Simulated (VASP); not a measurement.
**A VASP 6.6.1 single-point calculation on CaS**

INCAR

```
NELM = 120
NSW = 0
METAGGA = R2SCAN
ISMEAR = 2
IBRION = -1
ALGO = Normal
ISIF = 2
LMAXMIX = 4
ENCUT = 520
NBANDS = 15
LASPH = .TRUE.
LREAL = .FALSE.
LWAVE = .FALSE.
SIGMA = 0.2
EDIFF = 1E-8
LCHARG = .FALSE.
PREC = Accurate
```

KPOINTS

```
KPOINTS created by Atomic Simulation Environment
0
Gamma
8 8 8
0 0 0
```

POSCAR

```
Ca S
 1.0000000000000000
     0.0000000000000000    2.8203107673000001    2.8203107673000001
     2.8203107673000001    0.0000000000000000    2.8203107673000001
     2.8203107673000001    2.8203107673000001    0.0000000000000000
 Ca  S
   1   1
Cartesian
  0.0000000000000000  0.0000000000000000  0.0000000000000000
  2.8203107673000001  2.8203107673000001  2.8203107673000001
```

The recommended PBE PAW datasets give the neutral cell 16 valence electrons.

Command

```
mpirun -np 1 vasp_std
```

Question: How does this run end, and what does it give?

Answer: It converged. Results: gap between bands v and c on the k mesh 2.73 eV; least direct gap on the k mesh 3.58 eV; pressure 2.2 GPa. Band v is the last that the valence electrons fill when counted band by band, and c is the next.

OSZICAR

```
N       E                     dE             d eps       ncg     rms          rms(c)
DAV:   1     0.107261188162E+03    0.10726E+03   -0.79556E+03   870   0.104E+03
DAV:   2    -0.176777589295E+02   -0.12494E+03   -0.11766E+03  1108   0.263E+02
DAV:   3    -0.229308513040E+02   -0.52531E+01   -0.51884E+01  1192   0.521E+01
DAV:   4    -0.232064920923E+02   -0.27564E+00   -0.27544E+00  1243   0.101E+01
DAV:   5    -0.232082936690E+02   -0.18016E-02   -0.18015E-02  1171   0.919E-01    0.488E+00
DAV:   6    -0.199202707379E+02    0.32880E+01   -0.15447E+00  1238   0.109E+01    0.444E+00
DAV:   7    -0.199317750596E+02   -0.11504E-01   -0.32559E-01  1003   0.347E+00    0.170E+00
DAV:   8    -0.199297719833E+02    0.20031E-02   -0.27411E-02   997   0.109E+00    0.901E-01
DAV:   9    -0.199308320554E+02   -0.10601E-02   -0.58710E-03   996   0.755E-01    0.258E-01
DAV:  10    -0.199308539104E+02   -0.21855E-04   -0.18678E-04  1146   0.125E-01    0.865E-02
DAV:  11    -0.199308701624E+02   -0.16252E-04   -0.14846E-04   968   0.842E-02    0.706E-02
DAV:  12    -0.199308753186E+02   -0.51562E-05   -0.10181E-05  1300   0.240E-02    0.172E-02
DAV:  13    -0.199308770096E+02   -0.16910E-05   -0.77141E-07   975   0.686E-03    0.409E-03
DAV:  14    -0.199308774094E+02   -0.39982E-06   -0.88649E-08  1398   0.226E-03    0.623E-04
DAV:  15    -0.199308774392E+02   -0.29871E-07   -0.29272E-09   562   0.598E-04    0.299E-04
DAV:  16    -0.199308775031E+02   -0.63845E-07   -0.46521E-10   554   0.221E-04    0.152E-04
DAV:  17    -0.199308774820E+02    0.21116E-07   -0.13896E-10   484   0.939E-05    0.338E-05
DAV:  18    -0.199308774805E+02    0.15091E-08   -0.43966E-11   505   0.430E-05
   1 F= -.19930877E+02 E0= -.19930847E+02  d E =-.120259E-03
```

Standard output (part)

```
POSCAR found type information on POSCAR CaS
 POSCAR found :  2 types and       2 ions
 LDA part: xc-table for (None), standard interpolation
 POSCAR, INCAR and KPOINTS ok, starting setup
 WAVECAR not read
 entering main loop
```

On sound settings r²SCAN gives a gap of 2.73 eV on its mesh and a pressure of 2.2 GPa for the intended cell.

Time and hardware: the VASP run behind this (2 atoms in its input) needed 74 s of wall time on one MPI rank of Intel Xeon Platinum 8488C. The host was shared with other jobs.
